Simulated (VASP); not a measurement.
TiBr3:

```
CELL_PARAMETERS angstrom
6.42400 0.00000 0.00000
3.20732 5.58220 0.00000
3.19360 1.85874 6.22139
ATOMIC_POSITIONS crystal
Ti 0.33700 0.82550 0.99860
Ti 0.66300 0.17450 0.00140
Br 0.08110 0.92360 0.75830
Br 0.91890 0.07640 0.24170
Br 0.26160 0.41970 0.24320
Br 0.73840 0.58030 0.75680
Br 0.57580 0.76320 0.24170
Br 0.42420 0.23680 0.75830
```

Base run:

```yaml
Program: VASP 6.6.1
Functional: PBEsol
Potentials_or_basis: VASP PAW PBE potentials, release 64 (Ti_sv, Br)
Cutoff: 450 eV
k_mesh: 4 × 4 × 4
Occupations: gaussian, width 0.05 eV
Spin: collinear spin, ferromagnetic start
Starting_moments: "[0.5, -0.5, 0.0, 0.0, 0.0, 0.0, 0.0, 0.0] μB"
Hubbard_terms: Ti d U = 3 eV
```

Its results: pressure -0.1 GPa; site moments Ti +0.90, -0.90; Br -0.01, +0.01, -0.00, +0.00 μB; largest force 0.330 eV/Å.

The run is repeated on the same cell with these changes: moments at the start from [0.5, -0.5, 0.0, 0.0, 0.0, 0.0, 0.0, 0.0 to [0.5, 0.5, 0.0, 0.0, 0.0, 0.0, 0.0, 0.0]; fixed moment from none to 1 μB. What comes out?

Pressure -0.7 GPa; site moments Ti +0.48; Br -0.01, -0.02 μB; largest force 0.321 eV/Å.

Caveats: the PAW data sets were made with another functional, which shifts forces and pressure a little; the total moment is fixed, so each spin has its own Fermi level (some runs).

Run times: of two timed runs behind this (PBEsol+U single point; inputs of 8 atoms), the shorter took 12 min of wall time and the longer 28 min, on one MPI rank of Intel Xeon Platinum 8559C (Emerald Rapids). Launch command: `mpirun -np 1 vasp_std > vasp.out`. The hosts were shared, so the times are rough.
